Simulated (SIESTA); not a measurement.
## TiPd under changes of volume

One of the cells (16.079 Å³/atom); the others are scaled copies at fixed shape and fractional positions:

```xyz
2
Lattice="3.1800 0.0000 0.0000 0.0000 3.1800 0.0000 0.0000 0.0000 3.1800" Properties=species:S:1:pos:R:3 pbc="T T T"
Pd    0.0000    0.0000    0.0000
Ti    1.5900    1.5900    1.5900
```

```yaml
Program: SIESTA 5.4.2
Functional: PBEsol
Potentials_or_basis: PseudoDojo 0.4 standard (PBEsol files)
Basis: DZP (energy shift 0.003 Ry; two zetas on semicore shells)
Grid_cutoff: 800 Ry
Energy_shift: 0.003 Ry
k_mesh: 8 × 8 × 8
Occupations: fermi-dirac, width 0.05 eV
Spin: no spin polarisation
```

| volume (Å³/atom) | energy over the lowest point (meV/atom) | pressure (GPa) |
| --- | --- | --- |
| 15.114 | 2.85 | 3.4 |
| 15.436 | 0.00 | -0.4 |
| 15.757 | 4.16 | -3.8 |
| 16.079 | ? | ? |
| 16.400 | 31.47 | -9.5 |
| 16.722 | 52.91 | -11.8 |
| 17.043 | 78.77 | -13.9 |

Problem. What does the run at 16.079 Å³/atom give?

Solution. Energy over the lowest point 14.99 meV/atom; pressure -6.8 GPa.

Worked out: A Birch-Murnaghan fit of order 3 (a polynomial in V^(-2/3)) to the other rows has its minimum at 15.40 Å³/atom with B0 = V·E''(V) = 176 GPa and B' = 4.9. It gives 15.02 meV/atom at 16.079 Å³/atom, against the run's 14.99, and -dE/dV = -6.8 GPa, against -6.8.

Energies are extrapolated to zero smearing.

Caveats: the basis of atomic orbitals isn't converged, which shifts pressures, moduli and gaps.

Time and hardware: 7 timed runs behind this (PBEsol single point; inputs of 2 atoms) needed 63 to 83 s of wall time each (median 76 s), on one thread of Arm Neoverse V2. Launch command of the longest: `siesta TiPd.fdf > TiPd.out 2>&1`. The hosts were shared, so the times are rough.
